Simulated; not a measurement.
# Bands of TiRh

```
Ti Rh
1.0
     2.98800    0.00000    0.00000
     0.00000    2.98800    0.00000
     0.00000    0.00000    3.35000
Ti Rh
1 1
Direct
  0.50000 0.50000 0.50000
  0.00000 0.00000 0.00000
```

Atoms are numbered in the order listed.

The cell is COD entry 1523124, as deposited and not checked against the literature; nothing was relaxed.

Spin polarisation is left out, and whether a magnetic state lies lower isn't shown here.

These are results of an electronic-structure code, DFT, PBE, all-electron LAPW, scalar-relativistic, not measurements.

Numerical set-up: a Γ-centred 11×11×10 k mesh, Fermi–Dirac smearing of 0.05 eV, basis error target 1 meV/atom, no spin polarisation.

Points in fractions of the reciprocal vectors of this cell: Γ (0, 0, 0), X (0, 0.5, 0), M (0.5, 0.5, 0), Z (0, 0, 0.5), R (0, 0.5, 0.5), A (0.5, 0.5, 0.5). The path joins them by straight lines in the order Γ–X–M–Γ–Z–R–A–Z–X; legs that retrace an earlier one aren't tabulated. Energies are in eV from the Fermi level.

Task: List the levels at R between -14 and 0.5 eV.

Result: -5.19, -5.02, -3.27, -3.14, -1.32, 0.10.

Task: List the levels at X between -14 and 0.5 eV.

Result: -4.54, -3.75, -3.24, -3.04, -2.43, -1.68, -0.94, -0.21.

Task: List the levels at Z between -14 and 0.5 eV.

Result: -5.03, -4.13, -3.84, -2.26 (×2), -1.37, -1.26, -0.45.

Task: What is the band gap?

Result: none: with an odd electron count and no spin polarisation the bands can't all be full, a metal in this set-up (spin order or a larger cell could open a gap).

The run behind this (2 atoms in its input) took 27 s (wall time) on one thread (processor not recorded). The program was a development build.
